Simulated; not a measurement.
## BeCo, one cell by several methods

```yaml
crystal:
  lattice:
    - [2.60600, 0.00000, 0.00000]
    - [0.00000, 2.60600, 0.00000]
    - [0.00000, 0.00000, 2.60600]
  atoms:
    - { symbol: Be, position: [0.00000, 0.00000, 0.00000] }
    - { symbol: Co, position: [0.50000, 0.50000, 0.50000] }
```

Atoms are numbered in the order listed.

The cell comes from COD entry 9008806, which wasn't checked; take it as a given geometry.

Other magnetic orders may lie lower; this is the state that the run reached.

Methods: DFT, r2SCAN, PAW with the program's default frozen-core files, scalar-relativistic; DFT, r2SCAN, all-electron LAPW, scalar-relativistic.

For PAW: a Γ-centred 14×14×14 k mesh, Fermi–Dirac smearing of 0.05 eV, cutoff 500 eV, spin-polarised from start moments Co2 2 μB; the PAW files were made with PBE, and the program remakes their frozen cores for this functional. LAPW targets a basis error of 0.5 meV/atom. The runs share mesh, smearing and spin set-up. Plane-wave (PAW) pressures include the program's estimate of the Pulay term.

Stress and pressure are positive in compression.

Levels count from the Fermi level.

```json
{"quantity": "pressure (GPa)", "PAW": "-7.21", "LAPW": "-7.23"}
{"quantity": "moment of the cell (μB)", "PAW": "0.522", "LAPW": "?"}
{"quantity": "highest filled spin-up level at Γ (eV)", "PAW": "-0.640", "LAPW": "?"}
{"quantity": "lowest empty spin-up level at Γ (eV)", "PAW": "8.180", "LAPW": "8.182"}
{"quantity": "highest filled spin-up level at R (eV)", "PAW": "-4.346", "LAPW": "-4.359"}
{"quantity": "lowest empty spin-up level at R (eV)", "PAW": "?", "LAPW": "0.282"}
{"quantity": "highest filled spin-up level at M (eV)", "PAW": "-1.373", "LAPW": "-1.395"}
{"quantity": "lowest empty spin-up level at M (eV)", "PAW": "0.266", "LAPW": "0.236"}
```

(1) What belongs in the row "lowest empty spin-up level at R (eV)", column "PAW"?

(2) Fill in "LAPW" for the row "moment of the cell (μB)".

(3) Give the missing entry: row "highest filled spin-up level at Γ (eV)", column "LAPW".

## Answers

(1) 0.313.

(2) 0.538.

(3) -0.665.

Run times: of two timed runs behind this (inputs of 2 atoms), the shorter needed 27 s of wall time and the longer 80 s, on one thread (processor not recorded). The program was a development build.
